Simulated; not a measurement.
The system is Te2Pd (Merenskyite).

```
Te Pd
1.0
     4.03650    0.00000    0.00000
    -2.01825    3.49571    0.00000
     0.00000    0.00000    5.12620
Te Pd
2 1
Direct
  0.66667 0.33333 0.75000
  0.33333 0.66667 0.25000
  0.00000 0.00000 0.00000
```

| Quantity | Value |
| --- | --- |
| Program | unnamed code |
| Task | relaxation of cell and atoms |
| Functional | PBEsol |
| Potentials or basis | built-in PAW |
| Cutoff | 420 eV (not typed: the program's choice for these potentials) |
| k mesh | 8 × 8 × 5 |
| Occupations | fermi-dirac, width 0.05 eV |
| Spin | no spin polarisation |

At the start: volume 24.11 Å³/atom.

Q: Where does the relaxation end?

A: It ends after 5 steps and the volume is 23.92 Å³/atom (-0.8 %); space group P-3m1 (No. 164, to 0.05 Å).

The path:
| step | energy change (eV) | largest force (eV/Å) | volume (Å³) |
| --- | --- | --- | --- |
| 1 | 0.0000 | 0.7099 | 72.33 |
| 2 | -0.0551 | 0.0606 | 72.32 |
| 3 | -0.0567 | 0.0122 | 71.63 |
| 4 | -0.0567 | 0.0015 | 71.76 |
| 5 | -0.0566 | 0.0015 | 71.76 |

Final structure:
```yaml
crystal:
  lattice:
    - [4.03846, 0.00000, 0.00000]
    - [-2.01923, 3.49741, 0.00000]
    - [0.00000, 0.00000, 5.08088]
  atoms:
    - { symbol: Te, position: [0.66667, 0.33333, 0.73351] }
    - { symbol: Te, position: [0.33333, 0.66667, 0.26649] }
    - { symbol: Pd, position: [0.00000, 0.00000, 0.00000] }
```

Caveat: the plane-wave basis is chosen anew once the cell has moved, so the energies of steps on either side of that aren't comparable; the PAW data sets come from PBE, with cores solved anew for the run's functional, which leaves a small shift of forces and pressure.

The PBEsol cell relaxation behind this (3 atoms in its input) took 31 s of wall time on 2 threads of Intel Xeon at 2.5 GHz (Skylake/Cascade Lake), with a peak memory of 0.44 GiB. Command: `dft run input.yaml --threads 2 --pin off --max-ram 5632MiB --backend cpu --events-out ev --progress --plain --runs-dir out`. The host was shared with other jobs. The program was a development build.
